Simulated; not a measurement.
input.yaml for TiFe

```yaml
crystal:
  lattice:
    - [2.976, 0.0, 0.0]
    - [0.0, 2.976, 0.0]
    - [0.0, 0.0, 2.976]
  atoms:
    - { symbol: Ti, position: [0.5, 0.5, 0.5] }
    - { symbol: Fe, position: [0.0, 0.0, 0.0], spin: 0.12 }
basis:
  ecutwfc: 420
kpoints:
  mp_grid: { grid: [2, 2, 2] }
hamiltonian:
  xc: blyp
scf:
  occupations: { method: gaussian, width: 0.1 }
  lower_state_search: "off"
  algorithm: density_mixing
  convergence: { dr2_threshold: "1e-3 eV" }
  max_iter: 86
output:
  forces: true
  stress: true
  eigenvalues: true
  populations: true
magnetization:
  spin_polarized: true
```

Command:

```bash
dft run input.yaml --threads 1 --pin off --max-ram 1331MiB --backend cpu --events-out ev --progress --plain --runs-dir out
```

From the log (HF is the Harris–Foulkes energy, dr2 the density residual in eV):

```text
Crystal: 2 atoms, lattice volume = 26.357 Å³
Basis set: ecut = 420 eV, 485 PW (Γ), exchange–correlation on 40×40×40 points (8 copies of the dense FFT grid, shifted against one another)
Bands: 19, of which v1, the nominal top of the filled ones, is band 14 counted from 1 (13 counted from 0)
Symmetry: 48 space group operations
Space group: Pm-3m (ITA 221), of the structure as read, at distance tolerance 3.0e-5 Å
k-points: 4 of 8
PAW frozen core: Ti, regenerated for the run's functional, and the local potential with it (the file was generated under x = pbe(κ = 0.804, μ = 0.2195), c = pbe(β = 0.0667))
PAW frozen core: Fe, regenerated for the run's functional, and the local potential with it (the file was generated under x = pbe(κ = 0.804, μ = 0.2195), c = pbe(β = 0.0667))
Initial density: superposition of atomic densities
Starting moments: Σ|m| = 0.12 μB on 1 of 2 sites
SCF iter   1: HF=-6994.702546 eV  Δρ=1.17e-1 (↑1.09e-1 ↓1.17e-1) dr2=1.65e1  dr2_m=5.93e-3  M=0.049 μB ∫|m|=0.052 μB
SCF iter   2: HF=-7010.931098 eV  Δρ=4.87e-1 (↑4.87e-1 ↓4.83e-1) dr2=2.85e2  dr2_m=2.55e-3  M=0.120 μB ∫|m|=0.127 μB
SCF iter   3: HF=-6993.665814 eV  Δρ=3.52e-2 (↑3.05e-2 ↓3.52e-2) dr2=4.22e-1  dr2_m=8.49e-2  M=0.296 μB ∫|m|=0.320 μB
SCF iter   4: HF=-6993.626541 eV  Δρ=2.81e-2 (↑2.80e-2 ↓2.81e-2) dr2=1.55e-1  dr2_m=1.12e-1  M=0.539 μB ∫|m|=0.589 μB
   ...
SCF iter  44: F=-6993.783322 eV  HF=-6993.783313 eV  Δρ=1.34e-3 (↑1.04e-3 ↓1.34e-3) dr2=5.50e-5  dr2_m=3.22e-4  M=0.794 μB ∫|m|=1.038 μB
SCF iter  45: HF=-6993.782727 eV  Δρ=3.20e-3 (↑2.51e-3 ↓3.20e-3) dr2=3.24e-4  dr2_m=1.86e-3  M=0.765 μB ∫|m|=0.998 μB  recentre
SCF iter  46: F=-6993.783186 eV  HF=-6993.783169 eV  Δρ=1.78e-3 (↑1.40e-3 ↓1.78e-3) dr2=9.77e-5  dr2_m=5.78e-4  M=0.781 μB ∫|m|=1.023 μB
solved again in the potential of the output density, not every published eigenvalue holds within its bar: in spin ↑, 60 eigenvalues moved, the lowest at band 0; the one that moved furthest (k=3, band 0), published at -68.695 eV, moved by -0.054 eV, against a bar of 0.010 eV; in spin ↓, 60 eigenvalues moved, the lowest at band 0 …
The SCF converged. Along the directions that its mixing steps explored, a Ritz value of the dielectric operator 1 − χ₀K read negative at each of the last 4 readings (its real part and the size of its imaginary part sum to between -6925 and -0.0091).
SCF 1 converged in 46 iterations: F = -6993.783186 eV  dr2 = 9.77e-5
No search for a lower state was made along the close's negative reading: the deck asks for none (scf.lower_state_search: off) (following: asked_to_warn; scf.lower_state_search in the input reference).
SCF converged after 46 iterations
Magnetization: 0.7814 μB (14.3907 up, 13.6093 down)
Absolute magnetization: 1.0231 μB (∫|ρ↑−ρ↓|, with the PAW one-centre terms)
Per-site moments (μB) at R_I (Å): [(-0.0736, 1.0631), (0.8940, 1.0631)]
Free energy (F): -6993.783186 eV
E sigma→0 (E₀):  -6993.776971 eV
Entropy (-TS):   -0.012431 eV (-6.215 meV/atom)
Fermi energy:    18.070514 eV
--- Forces (eV/Å), atoms counted from 1 ---
  atom   1  Ti    -0.00000000    -0.00000000     0.00000000
  atom   2  Fe    -0.00000000     0.00000000     0.00000000
--- Stress (GPa, compression-positive) ---
        2.781464       0.000000       0.000000
       -0.000000       2.781464       0.000000
        0.000000       0.000000       2.781464
  P = ⅓ Tr σ = 2.7815 GPa (27.815 kbar)
```

Settings here are deliberately varied, not converged. Forces of this functional on these PAW sets can be off by 10 %.

Wall times with 2 atoms in the input: BLYP single point, 8.5 s; PBE single point, 8.8 s. They ran on one thread (processor not recorded). The times give a sense of scale, and aren't a controlled comparison. The program was a development build.
